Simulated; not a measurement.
## BaAg₂GeS₄, a database entry at a rescaled volume

```xyz
8
Lattice="-3.4420 3.4420 4.0414 3.4420 -3.4420 4.0414 3.4420 3.4420 -4.0414" Properties=species:S:1:pos:R:3 pbc="T T T"
Ge    0.0000    0.0000    4.0414
Ag    0.0000    3.4420    2.0207
Ag    3.4420    0.0000    2.0207
S     1.2962    1.2962    2.7805
S     1.2962   -1.2962    5.3023
S     2.1457    2.1457   -1.2609
S    -1.2962    1.2962    5.3023
Ba    0.0000    0.0000    0.0000
```

Single point with r2SCAN, no spin polarisation. Cutoff 500 eV, PAW datasets, 5×5×5 Γ-centred k mesh, fermi-dirac filling (width 0.1488 eV).

(1) Is it stable against the elements?

(2) Which element gives electrons and which takes them?

(3) Are the atoms at rest?

(4) Which orbitals make up the band edges?

(5) What is the band gap?

Origin: a database entry at a rescaled volume.

## Answers

(1) -0.93 eV an atom against the elements' usual phases (free molecules for gases, crystals otherwise, with no correction for O₂ or N₂), so it is bound against them; other compounds may still compete. Relaxing would lower it.

(2) Bader charges in e: Ba +1.54, Ag +0.41, Ge +1.43, S -0.95. In the mean Ba gives up most and S takes most.

(3) Nearly at rest: the largest force is 0.013 eV/Å.

(4) Within 0.7 eV of the edges, the states project mainly on S p (66 %) and Ag d (28 %) below the gap and on Ag s (28 %), S p (24 %) and S s (15 %) above it.

(5) The gap is 0.98 eV, indirect (the least direct gap found is 1.50 eV). A semilocal functional usually gives too small a gap.

Time and hardware: the run behind this (8 atoms in its input) took 2.1 min of wall time on one thread (processor not recorded). The program was a development build.
